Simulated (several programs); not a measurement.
InS (started from an entry of an open crystallographic database), relaxed with r2SCAN in the unnamed code, was computed with several methods. Space group Pnnm (No. 58), orthorhombic; conventional cell a = 4.698 Å, b = 10.671 Å, c = 3.964 Å, 24.84 Å³ an atom. In has 3 S at 2.53–2.56 Å and 1 In at 2.80 Å; S has 3 In at 2.53–2.56 Å. Spin-unpolarised throughout.

Space group Pnnm (No. 58). a = 4.698 Å, b = 10.671 Å, c = 3.964 Å, α = 90.00°, β = 90.00°, γ = 90.00°

| atom | site | symmetry | x | y | z |
| --- | --- | --- | --- | --- | --- |
| In | 4g | ..m | 0.1236 | 0.1194 | 0.0000 |
| S | 4g | ..m | 0.9580 | 0.3445 | 0.0000 |

Gaps and times are for a single point on this cell; volume and bulk modulus come from each method's own relaxation or energy curve at fixed shape, which is too stiff where a cell has free coordinates or axes. Times are rough, from shared hosts (Arm Neoverse V1; Intel Xeon Platinum 8488C; NVIDIA H100 80GB HBM3). A double dagger marks a value from a curve with shape and coordinates held. PM6 (MOPAC), PM7 (MOPAC), GFN2-xTB (tblite) treat a cluster of cells at its zone centre, which samples few k points: where these miss a band edge, the gap comes out too large for that reason alone. Gaps from k meshes are read at a limited set of points (mesh, symmetry points, PBE's band edges), so each method's own least gap may be somewhat smaller. xTB and the PM methods were fitted mostly to molecules, and can miss a solid's gap by electronvolts. Minimal bases can be far off for gaps. Times of the plane-wave ladder aren't listed, since it ran on unlike processors and cards. GLLB-SC's gap includes the derivative discontinuity. d marks a direct gap, i an indirect one (no mark: not told apart), a dash a value that wasn't computed or didn't pass its checks.

```json
{"method": "PBEsol", "kind": "semilocal", "gap (eV)": "–", "own volume (Å³/atom)": "23.05", "bulk modulus (GPa)": "–", "atoms computed": "8", "processor time": "–"}
{"method": "GFN2-xTB (tblite)", "kind": "tight binding", "gap (eV)": "0.95", "own volume (Å³/atom)": "25.22‡", "bulk modulus (GPa)": "49‡", "atoms computed": "cluster", "processor time": "–"}
{"method": "light PBE (260 eV and a coarse mesh)", "kind": "light plane-wave", "gap (eV)": "1.40 i", "own volume (Å³/atom)": "–", "bulk modulus (GPa)": "–", "atoms computed": "8", "processor time": "4.6 s"}
{"method": "PM7 (MOPAC)", "kind": "semi-empirical", "gap (eV)": "6.81", "own volume (Å³/atom)": "23.16‡", "bulk modulus (GPa)": "121‡", "atoms computed": "cluster", "processor time": "–"}
{"method": "PM6 (MOPAC)", "kind": "semi-empirical", "gap (eV)": "6.79", "own volume (Å³/atom)": "–", "bulk modulus (GPa)": "–", "atoms computed": "cluster", "processor time": "–"}
{"method": "PBE/SZV (CP2K)", "kind": "small basis", "gap (eV)": "1.24 i", "own volume (Å³/atom)": "–", "bulk modulus (GPa)": "–", "atoms computed": "8", "processor time": "–"}
{"method": "PBE+SOC", "kind": "semilocal", "gap (eV)": "1.41 i", "own volume (Å³/atom)": "–", "bulk modulus (GPa)": "–", "atoms computed": "8", "processor time": "–"}
{"method": "LDA", "kind": "semilocal", "gap (eV)": "1.25 i", "own volume (Å³/atom)": "22.13", "bulk modulus (GPa)": "–", "atoms computed": "8", "processor time": "–"}
{"method": "PBE", "kind": "semilocal", "gap (eV)": "1.41 i", "own volume (Å³/atom)": "26.01", "bulk modulus (GPa)": "55‡", "atoms computed": "8", "processor time": "–"}
{"method": "PBE/DZVP (CP2K)", "kind": "small basis", "gap (eV)": "1.39 i", "own volume (Å³/atom)": "–", "bulk modulus (GPa)": "–", "atoms computed": "8", "processor time": "–"}
{"method": "r2SCAN", "kind": "semilocal", "gap (eV)": "1.78 i", "own volume (Å³/atom)": "24.84", "bulk modulus (GPa)": "65‡", "atoms computed": "8", "processor time": "–"}
{"method": "GLLB-SC (GPAW)", "kind": "model potential", "gap (eV)": "2.47", "own volume (Å³/atom)": "–", "bulk modulus (GPa)": "–", "atoms computed": "8", "processor time": "–"}
{"method": "HSE06", "kind": "hybrid", "gap (eV)": "2.19 i", "own volume (Å³/atom)": "–", "bulk modulus (GPa)": "–", "atoms computed": "8", "processor time": "–"}
{"method": "PBE0", "kind": "hybrid", "gap (eV)": "2.80 i", "own volume (Å³/atom)": "–", "bulk modulus (GPa)": "–", "atoms computed": "8", "processor time": "–"}
{"method": "DDH-PBE0", "kind": "hybrid", "gap (eV)": "2.01 i", "own volume (Å³/atom)": "–", "bulk modulus (GPa)": "–", "atoms computed": "8", "processor time": "–"}
{"method": "r2SCAN0", "kind": "hybrid", "gap (eV)": "3.05 i", "own volume (Å³/atom)": "–", "bulk modulus (GPa)": "–", "atoms computed": "8", "processor time": "–"}
```

**Question.** How far from the measured values lie the methods that can be set against them?

**Answer.**
- Volume, measured 23.38 Å³ an atom: PBEsol -1.4 %, LDA -5.3 %, PBE +11.3 %, r2SCAN +6.3 %.
The calculations are for a static lattice; samples hold vibrations, temperature and, in optical gaps, excitons. A measured value is shown where most reports agree with it, and only for the quantities listed. Sources: 23.38 Å³ an atom (from the lattice constants; a, Pnnm cell; 275 K; “Physical, optical and nonlinear properties of InS single crystal”; 2013; arxiv:1309.7485).

Only the rows marked +SOC include spin-orbit coupling.
